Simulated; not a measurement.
The system is ScF3.

```
Sc F
1.0
     4.01245    0.00000    0.00000
     0.00000    4.01245    0.00000
     0.00000    0.00000    4.01245
Sc F
1 3
Direct
  0.00000 0.00000 0.00000
  0.00000 0.00000 0.50000
  0.00000 0.50000 0.00000
  0.50000 0.00000 0.00000
```

Below is the output of the program for this cell. Logs are shortened: lines on timing, memory, paths and dates and some standing lists are left out, and cuts for length are marked.

```text
Warning: RAYON_NUM_THREADS=2 ignored (pool sized by the plan → 2); use --threads N
scf.n_extra_bands = 10 over 16 filled bands (N_el = 32.0): the run solves 26 bands
Engine: dft, x86_64-unknown-linux-gnu
Pseudopotentials: kind: paw
Pseudopotential: Sc, paw, valence charge 11, recommended cutoff 420 eV (normal), Sc.paw
Pseudopotential: F, paw, valence charge 7, recommended cutoff 420 eV (normal), F.paw
Functional definition: PBE
  parameter kappa = 0.804
  parameter beta = 0.06672455060314922
  exchange = pbe_x(kappa = kappa, mu = beta*pi^2/3)
  correlation = pbe_c(beta = beta)
Crystal: 4 atoms, lattice volume = 64.599 Å³
Basis set: ecut = 420 eV, 1237 PW (Γ), exchange–correlation on 54×54×54 points (8 copies of the dense FFT grid, shifted against one another)
Bands: 26, of which v1, the nominal top of the filled ones, is band 16 counted from 1 (15 counted from 0)
Symmetry: 48 space group operations
Space group: Pm-3m (ITA 221), of the structure as read, at distance tolerance 4.0e-5 Å
k-points: 20 of 343
Non-local potential: Sc, projectors of the file, l = 0: 3, l = 1: 2, l = 2: 3, l = 3: 1
Non-local potential: F, projectors of the file, l = 0: 2, l = 1: 2, l = 2: 1
PAW form: soft (Blöchl's): semilocal exchange-correlation on the pseudo side does not see the compensation charge
PAW one-centre angular grid: Sc, 590 points (default); XC on 64 Gauss nodes
PAW one-centre angular grid: F, 110 points (default); XC on 64 Gauss nodes
Initial density: superposition of atomic densities (neutral atoms: chi_scale 0, normalization atom), corrected by the library's trained network
Initial wavefunctions: pseudopotential atomic-orbital guess
Functional: x = pbe(κ = 0.804, μ = 0.2195149727645171), c = pbe(β = 0.06672455060314922)
SCF iter   1: F=—  HF=-4568.435533 eV  |F-HF|=—  |Δ(HF+E_count)|=         —  Δρ=5.33e-4  dr2=5.25e-5  ethr=1.77e-3  ⟨swp⟩=5.8  Hψ=2391  notcnv=0  defer=28
preconditioner: auto → Resta (q_TF=auto, 2.427 Å⁻¹)  ε∞=2.5  [insulator: Δε(μ)=6.367 eV  Ē_g=20.934 eV  σ=0.050 eV  W_gap=1.00  n_scr=18 (ndim 8)  ℏωp=25.3 eV  f_vac=0.292  D(μ)=0.00/eV (n_scr^D=0)  ε∞_Penn≈2.5]
SCF iter   2: F=—  HF=-4568.435576 eV  |F-HF|=—  |Δ(HF+E_count)|=   4.28e-5  Δρ=3.09e-4  dr2=2.68e-5  ethr=1.64e-7  ⟨swp⟩=2.1  Hψ=1019  notcnv=0  defer=34
SCF iter   3: F=—  HF=-4568.435691 eV  |F-HF|=—  |Δ(HF+E_count)|=   1.15e-4  Δρ=2.23e-4  dr2=2.03e-5  ethr=8.37e-8  ⟨swp⟩=2.0  Hψ=690  notcnv=0  defer=34
SCF iter   4: F=—  HF=-4568.435685 eV  |F-HF|=—  |Δ(HF+E_count)|=   5.95e-6  Δρ=4.38e-5  dr2=5.88e-7  ethr=6.35e-8  ⟨swp⟩=2.0  Hψ=627  notcnv=0  defer=34
SCF iter   5: F=—  HF=-4568.435686 eV  |F-HF|=—  |Δ(HF+E_count)|=   4.14e-7  Δρ=1.81e-5  dr2=1.12e-7  ethr=1.84e-9  ⟨swp⟩=2.0  Hψ=620  notcnv=0  defer=34
SCF iter   6: F=-4568.435686 eV  HF=-4568.435686 eV  |F-HF|=1.13e-9  |Δ(HF+E_count)|=   8.63e-8  Δρ=1.48e-6  dr2=9.60e-10  ethr=3.13e-10  ⟨swp⟩=8.2  Hψ=1995  notcnv=0
SCF 1 converged in 6 iterations: F = -4568.435686 eV  dr2 = 9.60e-10
  greatest PAW one-centre occupation: 0.998 electrons in one spin orbital (limit 2), on the Sc atom at site 0 (counted from 0), in its partial waves of l = 0
NSCF: frozen V_eff on 86 k-points
SCF converged after 6 iterations
Free energy (F): -4568.435686 eV
Harris-Foulkes:  -4568.435686 eV  (|F-HF|=1.13e-9)
Internal energy: -4568.435686 eV  (E = F + TS)
E sigma→0 (E₀):  -4568.435686 eV
Fermi energy:    2.973201 eV
--- Per-component energies (eV) ---
  E_band       = -389.220106
  E_kinetic    = 882.965906
  E_local      = -3372.927104  (includes V_loc(G=0)·N_el)
  E_nonlocal   = 297.082275
  E_hartree    = 1276.547834
  E_xc         = -345.370517
  E_vxc        = -438.042877  (∫ρ·V_xc dr)
  E_paw        = -1555.474414  (= ΣΔE_a)
  E_vpaw       = -311.400848  (= ΣTr[D̂ρ^β])
  E_aug_tail   = 0.006272  (compensation charges beyond the density's cutoff)
  E_ewald      = -1751.265938
  E_smearing   = -0.000000  (= −TS)
  E_closure    = 0.000000  (closes the sum)
  Σ components = -4568.435686   (vs F -4568.435686, Δ=0.00e0)
--- Forces (eV/Å), atoms counted from 1 ---
  atom   1  Sc     0.00000000    -0.00000000    -0.00000000
  atom   2  F      0.00000000    -0.00000000    -0.00000000
  atom   3  F      0.00000000    -0.00000000     0.00000000
  atom   4  F      0.00000000    -0.00000000     0.00000000
  max |Σ_I F_I| component: 3.15e-29 eV/Å
--- Stress (GPa, compression-positive) ---
        3.660156       0.000000       0.000000
       -0.000000       3.660156       0.000000
        0.000000       0.000000       3.660156
  P = ⅓ Tr σ = 3.6602 GPa (36.602 kbar)
--- Band table (eV; the first three rows and the last of 20) ---
  k-point 0: bands = ["-46.1427", "-24.8076", "-24.8076", "-24.8076", "-20.2704", "-20.0101", "-20.0101", "-1.9278", "-1.9278", "-1.9278", "-0.7939", "-0.7939", "-0.7939", "-0.7450", "-0.7450", "-0.7450", "6.1239", "6.1239", "6.1239", "7.7026", "7.7594", "7.7594", "16.0221", "16.0221", "16.9018", "16.9018"]
  k-point 1: bands = ["-46.1419", "-24.8981", "-24.8068", "-24.8068", "-20.2237", "-20.0092", "-19.8863", "-2.1339", "-1.9050", "-1.9050", "-0.9621", "-0.8763", "-0.8763", "-0.8171", "-0.7585", "-0.7585", "6.1310", "6.2886", "6.2886", "7.7645", "7.9217", "8.1678", "14.7404", "16.2220", "16.9740", "16.9740"]
  k-point 2: bands = ["-46.1400", "-25.0844", "-24.8050", "-24.8050", "-20.1892", "-20.0070", "-19.5485", "-2.6930", "-1.8356", "-1.8356", "-1.2691", "-1.0988", "-1.0988", "-0.8676", "-0.7578", "-0.7578", "6.1471", "6.6565", "6.6565", "7.7756", "8.4462", "9.0828", "13.1320", "16.7204", "17.2206", "17.2206"]
  k-point 19: bands = ["-46.1297", "-25.2104", "-25.2097", "-25.2097", "-19.2677", "-19.2544", "-19.2544", "-3.1979", "-3.1284", "-3.1284", "-2.3979", "-2.3784", "-2.3784", "-0.2677", "-0.2677", "-0.2507", "7.6131", "7.6224", "7.6224", "10.4116", "10.4116", "11.7154", "13.9351", "14.5936", "14.5936", "15.9277"]
```

**Question.** What input gives this log?

**Answer.** Band structure with PBE, no spin polarisation. The files as run (others can give the same):

input.yaml
```yaml
crystal:
  lattice:
    - [4.01245, 0.0, 0.0]
    - [0.0, 4.01245, 0.0]
    - [0.0, 0.0, 4.01245]
  atoms:
    - { symbol: Sc, position: [0.0, 0.0, 0.0] }
    - { symbol: F, position: [0.0, 0.0, 0.5] }
    - { symbol: F, position: [0.0, 0.5, 0.0] }
    - { symbol: F, position: [0.5, 0.0, 0.0] }
hamiltonian:
  xc: pbe
  pseudopotentials: { kind: paw }
kpoints:
  mp_grid: { grid: [7, 7, 7] }
  band_path:
    path:
      - [[0.0, 0.0, 0.0], [0.0, 0.5, 0.0], [0.5, 0.5, 0.0], [0.0, 0.0, 0.0], [0.5, 0.5, 0.5], [0.0, 0.5, 0.0]]
      - [[0.5, 0.5, 0.0], [0.5, 0.5, 0.5]]
    npoints: 14
scf:
  occupations: { method: fermi_dirac, width: 0.05 }
  n_extra_bands: 10
output:
  forces: true
  stress: true
  eigenvalues: true
  fatbands: false
```

Potentials or basis: built-in PAW.
The run is started by
```console
$ dft run input.yaml --threads 2 --pin off --max-ram 5632MiB --backend cpu --events-out ev --progress --plain --runs-dir out
```

Caveat: the pressure holds a Pulay correction of +0.5 GPa for the finite cutoff.

Cost: the PBE band structure behind this (4 atoms in its input) needed 3.4 s of wall time on 2 threads of Intel Xeon at 2.7 GHz, with a peak memory of 0.36 GiB. The host was shared, so the time is rough. The program was a development build.
